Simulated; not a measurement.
# VO2: equation of state with PBEsol

Crystal: VO2.

```xyz
6
Lattice="4.5072 0.0000 0.0000 0.0000 4.5072 0.0000 0.0000 0.0000 3.0444" Properties=species:S:1:pos:R:3 pbc="T T T"
V     2.2536    2.2536    1.5222
V     0.0000    0.0000    0.0000
O     0.9031    3.6041    1.5222
O     3.6041    0.9031    1.5222
O     3.1567    3.1567    0.0000
O     1.3505    1.3505    0.0000
```

The cell is a database's computed one.

```
Program             : unnamed code
Task                : equation of state
Functional          : PBEsol
Potentials or basis : built-in PAW
Cutoff              : 420 eV
Density cutoff      : 1680 eV
k mesh              : 6 × 6 × 9
Occupations         : fermi-dirac, width 0.05 eV
Spin                : collinear spin, ferromagnetic start
Starting moments    : [2.0, 2.0, 0.0, 0.0, 0.0, 0.0] μB
```

```json
{
 "Equilibrium volume": "9.59 Å³/atom (rough: see the caveat)",
 "Bulk modulus at fixed shape and positions": "267 GPa (rough)"
}
```

Energy against volume, from the lowest point:
```tsv
volume (Å³/atom)	energy (meV/atom)
9.689	0.00
9.896	6.91
10.102	20.05
10.308	38.64
10.514	62.08
10.720	89.81
10.926	121.40
```

All runs of the series together: 33 s on 2 threads of INTEL(R) XEON(R) PLATINUM 8581C CPU @ 2.30GHz (Emerald Rapids), with other jobs on the host.

Caveat: the minimum lies near or beyond the end of the volumes run; the cell was scaled at fixed shape and fractional positions, which overstates the stiffness of a crystal with free parameters, most of all of layers and chains.
